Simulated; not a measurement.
Density of states of NaSbSe2 (P4/mmm, a = 4.190 Å, b = 4.190 Å, c = 5.696 Å, α = 90.00°, β = 90.00°, γ = 90.00°), in states per eV and primitive cell, averaged over bins of 0.4 eV. All numbers below come from DFT PBE, scalar-relativistic, plane waves, PAW.

Cutoff 420 eV; k points 10×10×8 on the computed 4-atom cell (Γ-centred); Gaussian smearing, width 0.10 eV; no spin polarisation.

The cell is relaxed at this level. The states (both spins) are summed by tetrahedra on a 15×15×12 mesh at the self-consistent density. Energies are bin centres; the table starts no lower than −8 eV and ends at 6 eV, or lower where the solved bands end.

It is a metal at this level.

```
E − E_F (eV) total Se 4p Sb 5p Sb 5s Na 3s
       -7.85   0.40   0.04   0.01   0.26   0.00
       -7.45   0.14   0.01   0.00   0.09   0.00
       -7.05   0.01   0.00   0.00   0.01   0.00
       -6.65   0.00   0.00   0.00   0.00   0.00
       -6.25   0.00   0.00   0.00   0.00   0.00
       -5.85   0.00   0.00   0.00   0.00   0.00
       -5.45   0.00   0.00   0.00   0.00   0.00
       -5.05   0.48   0.26   0.22   0.00   0.00
       -4.65   1.03   0.56   0.44   0.01   0.00
       -4.25   1.54   0.85   0.63   0.02   0.00
       -3.85   1.95   1.10   0.77   0.03   0.00
       -3.45   1.99   1.18   0.70   0.04   0.01
       -3.05   2.67   1.77   0.64   0.04   0.12
       -2.65   2.22   1.52   0.44   0.05   0.11
       -2.25   2.20   1.62   0.38   0.05   0.09
       -1.85   2.48   2.02   0.29   0.04   0.06
       -1.45   2.73   2.31   0.24   0.07   0.04
       -1.05   4.23   3.64   0.30   0.14   0.06
       -0.65   4.13   3.65   0.26   0.10   0.03
       -0.25   2.34   1.99   0.19   0.09   0.00
        0.15   0.30   0.09   0.17   0.01   0.00
        0.55   0.95   0.26   0.60   0.02   0.01
        0.95   1.40   0.38   0.89   0.02   0.01
        1.35   1.29   0.40   0.77   0.03   0.01
        1.75   1.14   0.38   0.65   0.03   0.01
        2.15   1.08   0.38   0.59   0.03   0.00
        2.55   1.11   0.40   0.60   0.03   0.00
        2.95   1.12   0.42   0.60   0.03   0.00
        3.35   1.36   0.51   0.71   0.02   0.00
        3.75   1.60   0.59   0.80   0.02   0.01
        4.15   1.54   0.45   0.56   0.01   0.04
        4.55   1.68   0.45   0.53   0.01   0.09
        4.95   1.50   0.29   0.33   0.01   0.17
        5.35   1.92   0.27   0.27   0.00   0.40
        5.75   2.83   0.26   0.22   0.00   0.65
```

The columns after the total are the main Löwdin projections on the occupied valence shells of the potentials; 1 other is left out. The rest of the total lies in those, in shells that are empty in the free atom, which aren't projected, and between the atoms.

Spin-orbit coupling is left out, which matters for the bands of heavy elements.

Whether NaSbSe2 exists in this form wasn't checked. Closed-shell ions balance this formula, so the missing gap can be the error of a semilocal functional.

Cost: 1 run of about 0.81 core-minutes, on Intel Xeon 6975P-C (Granite Rapids) (shared hosts).